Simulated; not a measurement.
# ZrTiN2 (P1): convergence with k mesh

Aim: find how far k mesh must go before the results for ZrTiN2 settle, at r2SCAN. This setting moves, with any that are tied to it; all else stays.

Program: an electronic-structure code. These are calculated values, not measurements. Logs are shortened: lines on timing, memory, paths and dates and some standing lists are left out, and cuts for length are marked.

### 1 The cell of the first run

The typed cell holds 4 atoms: a = 5.431 Å, b = 5.431 Å, c = 5.431 Å, α = 33.69°, β = 33.69°, γ = 33.69°.

The cell comes from a database or a generator and needn't be the stable form of this composition.

The cell isn't the ideal one: atoms moved at random, drawn with an rms of 0.05 Å.

### 2 With k mesh 3 × 3 × 3

Contents of input.yaml:

```yaml
crystal:
  lattice:
    - [1.5739121241, 0.9086985885, 5.1181518042]
    - [-1.5739121241, 0.9086985885, 5.1181518042]
    - [0.0, -1.8173971771, 5.1181518042]
  atoms:
    - { symbol: Zr, position: [0.492882, 0.518113, 0.49987] }
    - { symbol: Ti, position: [-0.00553, 0.004875, -0.001089] }
    - { symbol: "N", position: [0.264498, 0.259695, 0.246195] }
    - { symbol: "N", position: [0.759055, 0.751901, 0.73008] }
hamiltonian:
  xc: r2scan
  pseudopotentials: { kind: paw }
kpoints:
  mp_grid: { grid: [3, 3, 3] }
scf:
  occupations: { method: gaussian, width: 0.05 }
output:
  forces: true
  stress: true
  eigenvalues: true
```

Potentials or basis: built-in PAW.

On the command line:

```
dft run input.yaml --threads 2 --pin off --max-ram 5632MiB --backend cpu --events-out ev --progress --plain --runs-dir out
```

The program printed:

```text
Warning: RAYON_NUM_THREADS=2 ignored (pool sized by the plan → 2); use --threads N
basis.fft_grid_basis auto: the FFT boxes are laid along the combinations [[1, 0, -1], [0, 1, -1], [0, 0, 1]] of the cell's own vectors, 3.148, 3.148 and 5.431 Å long. The dense box has 24×24×40 points. Along the cell's own vectors, as sized, it would have 40×40×40, 2.78 times as many. basis.fft_grid_basis: typed keeps the cell's own vectors: state it where this run's energies or levels are differenced outside the engine with another run's, or held beside a run that keeps those vectors.
Engine: dft, aarch64-unknown-linux-gnu
Pseudopotentials: kind: paw
Pseudopotential: Zr, paw, valence charge 12, recommended cutoff 500 eV (meta_gga), Zr.paw
Pseudopotential: Ti, paw, valence charge 12, recommended cutoff 500 eV (meta_gga), Ti.paw
Pseudopotential: N, paw, valence charge 5, recommended cutoff 500 eV (meta_gga), N.paw
Functional definition: r2SCAN
  parameter k0 = 0.174
  parameter k1 = 0.065
  parameter a1 = 4.9479
  exchange = r2scan_x(k0 = k0, k1 = k1, a1 = a1)
  correlation = r2scan_c
Crystal: 4 atoms, lattice volume = 43.920 Å³
Basis set: ecut = 500 eV, 1105 PW (Γ), FFT grids on a1−a3, a2−a3, a3, exchange–correlation on 96×96×160 points (64 copies of the dense FFT grid, shifted against one another)
Bands: 21, of which v1, the nominal top of the filled ones, is band 17 counted from 1 (16 counted from 0)
Symmetry: 1 space group operations
Space group: P1 (ITA 1), of the structure as read, at distance tolerance 3.5e-5 Å
k-points: 14 of 27 (time reversal used)
Non-local potential: Zr, projectors of the file, l = 0: 3, l = 1: 2, l = 2: 2, l = 3: 2
Non-local potential: Ti, projectors of the file, l = 0: 3, l = 1: 2, l = 2: 3, l = 3: 1
Non-local potential: N, projectors of the file, l = 0: 2, l = 1: 2, l = 2: 1
PAW form: soft (Blöchl's): semilocal exchange-correlation on the pseudo side does not see the compensation charge
PAW frozen core: Zr, regenerated for the run's functional (the file was generated under x = pbe(κ = 0.804, μ = 0.2195149727645171), c = pbe(β = 0.06672455060314922))
PAW frozen core: Ti, regenerated for the run's functional (the file was generated under x = pbe(κ = 0.804, μ = 0.2195149727645171), c = pbe(β = 0.06672455060314922))
PAW frozen core: N, regenerated for the run's functional (the file was generated under x = pbe(κ = 0.804, μ = 0.2195149727645171), c = pbe(β = 0.06672455060314922))
PAW one-centre angular grid: Zr, 590 points (default); XC on 160 Gauss nodes
[... 20 lines left out ...]
Harris-Foulkes:  -7476.655923 eV  (|F-HF|=3.11e-9)
Internal energy: -7476.655618 eV  (E = F + TS)
E sigma→0 (E₀):  -7476.655770 eV
Entropy (-TS):   -0.000305 eV (-0.076 meV/atom)
Fermi energy:    17.528317 eV
--- Per-component energies (eV) ---
  E_band       = -154.843167
  E_kinetic    = 873.330891
  E_local      = -1456.692382  (includes V_loc(G=0)·N_el)
  E_nonlocal   = 172.662545
  E_hartree    = 520.524217
  E_xc         = -372.551455
  E_vxc        = -518.946754  (∫ρ·V_xc dr)
  E_paw        = -4283.572503  (= ΣΔE_a)
  E_vpaw       = -297.399568  (= ΣTr[D̂ρ^β])
  E_aug_tail   = 0.000139  (compensation charges beyond the density's cutoff)
  E_vtau       = 31.153098  (kinetic-family band-sum trace: ∫τ·v_τ [+ j·A + Jᵃ·Aᵃ] dr)
  E_ewald      = -2929.879743
  E_core_change = -0.477328  (= ΣΔE_core)
  E_smearing   = -0.000305  (= −TS)
  E_closure    = -0.000000  (closes the sum)
  Σ components = -7476.655923   (vs F -7476.655923, Δ=0.00e0)
--- Forces (eV/Å), atoms counted from 1 ---
  atom   1  Zr     0.49357055     0.28201319    -0.58685560
  atom   2  Ti     0.25219988     0.29840642     0.56828182
  atom   3  N     -0.39200456    -0.21017463    -0.07190660
  atom   4  N     -0.35376902    -0.37024596     0.09048278
  max |Σ_I F_I| component: 3.16e-6 eV/Å
--- Stress (GPa, compression-positive) ---
       -5.189503       0.049656       0.019638
        0.049656      -5.708113       0.239280
        0.019638       0.239280      -1.516797
  P = ⅓ Tr σ = -4.1381 GPa (-41.381 kbar)
--- Band table (eV; the first three rows and the last of 14) ---
  k-point 0: bands = ["-43.0808", "-34.1035", "-18.3257", "-18.1707", "-18.1648", "-11.6867", "-11.0672", "-11.0624", "-0.4234", "1.9283", "9.1683", "11.3667", "11.3775", "14.5663", "14.5842", "14.6004", "16.7654", "16.7824", "16.8607", "18.2892", "18.3179"]
  k-point 1: bands = ["-43.0543", "-34.0015", "-18.3965", "-18.2620", "-18.2189", "-11.9237", "-11.4853", "-11.2393", "0.6958", "1.3588", "10.4618", "10.7999", "11.8810", "11.9554", "12.5478", "13.0234", "16.3990", "17.8615", "18.6232", "18.9714", "19.9947"]
  k-point 2: bands = ["-43.0543", "-34.0013", "-18.3968", "-18.2617", "-18.2186", "-11.9259", "-11.4845", "-11.2397", "0.7049", "1.3473", "10.4688", "10.8054", "11.8985", "11.9790", "12.5234", "13.0173", "16.4059", "17.8214", "18.6143", "18.9584", "19.9915"]
  k-point 13: bands = ["-43.0543", "-34.0016", "-18.4038", "-18.2606", "-18.2146", "-11.9096", "-11.4909", "-11.2418", "0.5872", "1.5201", "9.8891", "10.7355", "11.5834", "12.1912", "13.6332", "13.6475", "14.6336", "18.4607", "18.6238", "19.2307", "19.5219"]
```

Wall time 3.9 s (2 threads of Arm Neoverse V1, shared host); peak memory 0.41 GiB.

Results:

```
Free energy            : -7476.6559 eV
Pressure               : -4.1 GPa
Largest force          : 0.817 eV/Å
Band gap on the k mesh : none (metal or under the smearing width)
```

### 3 With k mesh 4 × 4 × 4

Changes to input.yaml since step 2:

```diff
@@ -14,3 +14,3 @@
 kpoints:
-  mp_grid: { grid: [3, 3, 3] }
+  mp_grid: { grid: [4, 4, 4] }
 scf:
```

Potentials or basis: built-in PAW.

On the command line:

```
dft run input.yaml --threads 2 --pin off --max-ram 5632MiB --backend cpu --events-out ev --progress --plain --runs-dir out
```

Run time: 5.2 s. Hardware: 2 threads of Arm Neoverse V1, shared host; peak memory 0.46 GiB.

Results:

| Quantity | Value |
| --- | --- |
| Free energy | -7476.5026 eV |
| Pressure | -3.7 GPa |
| Largest force | 0.801 eV/Å |
| Band gap on the k mesh | none (metal or under the smearing width) |

### 4 With k mesh 5 × 5 × 5

Changes to input.yaml since step 3:

```diff
@@ -14,3 +14,3 @@
 kpoints:
-  mp_grid: { grid: [4, 4, 4] }
+  mp_grid: { grid: [5, 5, 5] }
 scf:
```

On the command line:

```
dft run input.yaml --threads 2 --pin off --max-ram 5632MiB --backend cpu --events-out ev --progress --plain --runs-dir out
```

It took 8 s on 2 threads of Arm Neoverse V1, shared host; peak memory 0.49 GiB.

Results:

| Property | Result |
| --- | --- |
| Free energy | -7476.5622 eV |
| Pressure | -4.0 GPa |
| Largest force | 0.798 eV/Å |
| Band gap on the k mesh | none (metal or under the smearing width) |

### 5 With k mesh 6 × 6 × 6

Changes to input.yaml since step 4:

```diff
@@ -14,3 +14,3 @@
 kpoints:
-  mp_grid: { grid: [5, 5, 5] }
+  mp_grid: { grid: [6, 6, 6] }
 scf:
```

On the command line:

```
dft run input.yaml --threads 2 --pin off --max-ram 5632MiB --backend cpu --events-out ev --progress --plain --runs-dir out
```

Run time: 13 s. Hardware: 2 threads of Arm Neoverse V1, shared host; peak memory 0.53 GiB.

What came out:

```yaml
Free_energy: -7476.5752 eV
Pressure: -4.1 GPa
Largest_force: 0.839 eV/Å
Band_gap_on_the_k_mesh: none (metal or under the smearing width)
```

### 6 With k mesh 7 × 7 × 7

Changes to input.yaml since step 5:

```diff
@@ -14,3 +14,3 @@
 kpoints:
-  mp_grid: { grid: [6, 6, 6] }
+  mp_grid: { grid: [7, 7, 7] }
 scf:
```

Potentials or basis: built-in PAW.

On the command line:

```
dft run input.yaml --threads 2 --pin off --max-ram 5632MiB --backend cpu --events-out ev --progress --plain --runs-dir out
```

Run time: 18 s. Hardware: 2 threads of Arm Neoverse V1, shared host; peak memory 0.59 GiB.

Results (log left out):

```yaml
Free_energy: -7476.5398 eV
Pressure: -3.9 GPa
Largest_force: 0.712 eV/Å
Band_gap_on_the_k_mesh: none (metal or under the smearing width)
```

### 7 With k mesh 9 × 9 × 9

Changes to input.yaml since step 6:

```diff
@@ -14,3 +14,3 @@
 kpoints:
-  mp_grid: { grid: [7, 7, 7] }
+  mp_grid: { grid: [9, 9, 9] }
 scf:
```

On the command line:

```
dft run input.yaml --threads 2 --pin off --max-ram 5632MiB --backend cpu --events-out ev --progress --plain --runs-dir out
```

Wall time 37 s (2 threads of Arm Neoverse V1, shared host); peak memory 0.78 GiB.

Results (log left out):

```
Free energy            : -7476.5517 eV
Pressure               : -4.0 GPa
Largest force          : 0.728 eV/Å
Band gap on the k mesh : none (metal or under the smearing width)
```

### 8 With k mesh 11 × 11 × 11

Changes to input.yaml since step 7:

```diff
@@ -14,3 +14,3 @@
 kpoints:
-  mp_grid: { grid: [9, 9, 9] }
+  mp_grid: { grid: [11, 11, 11] }
 scf:
```

On the command line:

```
dft run input.yaml --threads 2 --pin off --max-ram 5632MiB --backend cpu --events-out ev --progress --plain --runs-dir out
```

Run time: 64 s. Hardware: 2 threads of Arm Neoverse V1, shared host; peak memory 1.1 GiB.

The run converged. Its results:

- Free energy: -7476.5474 eV
- Pressure: -4.0 GPa
- Largest force: 0.748 eV/Å
- Band gap on the k mesh: none (metal or under the smearing width)

### 9 With k mesh 14 × 14 × 14

Changes to input.yaml since step 8:

```diff
@@ -14,3 +14,3 @@
 kpoints:
-  mp_grid: { grid: [11, 11, 11] }
+  mp_grid: { grid: [14, 14, 14] }
 scf:
```

Potentials or basis: built-in PAW.

On the command line:

```
dft run input.yaml --threads 2 --pin off --max-ram 5632MiB --backend cpu --events-out ev --progress --plain --runs-dir out
```

It took 2.1 min on 2 threads of Arm Neoverse V1, shared host; peak memory 1.7 GiB.

Results (log left out):

```yaml
Free_energy: -7476.5474 eV
Pressure: -4.0 GPa
Largest_force: 0.719 eV/Å
Band_gap_on_the_k_mesh: none (metal or under the smearing width)
```

### 10 With k mesh 16 × 16 × 16

Changes to input.yaml since step 9:

```diff
@@ -14,3 +14,3 @@
 kpoints:
-  mp_grid: { grid: [14, 14, 14] }
+  mp_grid: { grid: [16, 16, 16] }
 scf:
```

On the command line:

```
dft run input.yaml --threads 2 --pin off --max-ram 5632MiB --backend cpu --events-out ev --progress --plain --runs-dir out
```

Wall time 3.3 min (2 threads of Arm Neoverse V1, shared host); peak memory 2.4 GiB.

It converged, with:

| Property | Result |
| --- | --- |
| Free energy | -7476.5488 eV |
| Pressure | -4.0 GPa |
| Largest force | 0.741 eV/Å |
| Band gap on the k mesh | none (metal or under the smearing width) |

### 11 The series at a glance

```
      k mesh  energy less the tightest run, at zero smearing (meV/atom)  pressure (GPa)  largest force (eV/Å)  SCF cycles  CPU time (s)  peak memory (GiB)
   3 × 3 × 3                                                     -26.96           -4.14                 0.817          10           7.5               0.41
   4 × 4 × 4                                                      12.17           -3.66                 0.801           9            10               0.46
   5 × 5 × 5                                                      -3.12           -4.04                 0.798           9            16               0.49
   6 × 6 × 6                                                      -6.57           -4.13                 0.839           9            27               0.53
   7 × 7 × 7                                                       2.24           -3.93                 0.712           9            36               0.59
   9 × 9 × 9                                                      -0.70           -4.00                 0.728           9            73               0.78
11 × 11 × 11                                                       0.32           -3.99                 0.748           9           130                1.1
14 × 14 × 14                                                       0.40           -3.98                 0.719           9           260                1.7
16 × 16 × 16                                                       0.00           -3.99                 0.741           9           390                2.4
```

Against the tightest run, the energy stays within 1 meV/atom from 9 × 9 × 9 on; the pressure stays within 0.1 GPa from 7 × 7 × 7 on. Not settled before the last step: the largest force (to 0.005 eV/Å). Meshes of other sizes hit other points, so gaps and Fermi surfaces needn't settle smoothly. The tightest run that finished is the yardstick and may itself not be fully converged.

Caveats: the PAW data sets come from PBE, with cores solved anew for the run's functional, which leaves a small shift of forces and pressure.
